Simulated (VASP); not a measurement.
TiPd:

```
Ti Pd
1.0
     3.17577    0.00000    0.00000
     0.00000    3.17577    0.00000
     0.00000    0.00000    3.17577
Ti Pd
1 1
Direct
  0.50000 0.50000 0.50000
  0.00000 0.00000 0.00000
```

```yaml
Program: VASP 6.6.1
Task: relaxation of cell and atoms
Functional: PBE
Dispersion: D3(BJ)
Potentials_or_basis: VASP PAW PBE potentials, release 64 (Ti_sv, Pd)
Cutoff: 600 eV
k_mesh: 14 × 14 × 14
Occupations: gaussian, width 0.1 eV
Spin: no spin polarisation
```

At the start: pressure -6.7 GPa; volume 16.01 Å³/atom.

Question: Where does the relaxation end?

Answer: Over 5 steps the energy falls by 15.2 meV/atom and the volume is 15.33 Å³/atom (-4.3 %); space group Pm-3m (No. 221, to 0.05 Å).

Step by step:
```tsv
step	energy change (eV)	largest force (eV/Å)	pressure (GPa)	volume (Å³)
1	0.0000	0.0000	-6.73	32.03
2	0.0204	0.0000	10.49	29.01
3	-0.0304	0.0000	-0.07	30.66
4	-0.0304	0.0000	0.07	30.63
5	-0.0304	0.0000	-0.03	30.66
```

Final structure:
```
CELL_PARAMETERS angstrom
3.12978 0.00000 0.00000
0.00000 3.12978 0.00000
0.00000 0.00000 3.12978
ATOMIC_POSITIONS crystal
Ti 0.50000 0.50000 0.50000
Pd 0.00000 0.00000 0.00000
```

Caveat: pairwise dispersion overbinds metals, which lowers pressure and volume.

Time and hardware: the PBE+D3(BJ) cell relaxation behind this (2 atoms in its input) needed 2.2 min (wall time) on one MPI rank of AMD EPYC 9R45 (Zen 5). The command was `mpirun -np 1 vasp_std > vasp.out`. The host was shared, so the time is rough.
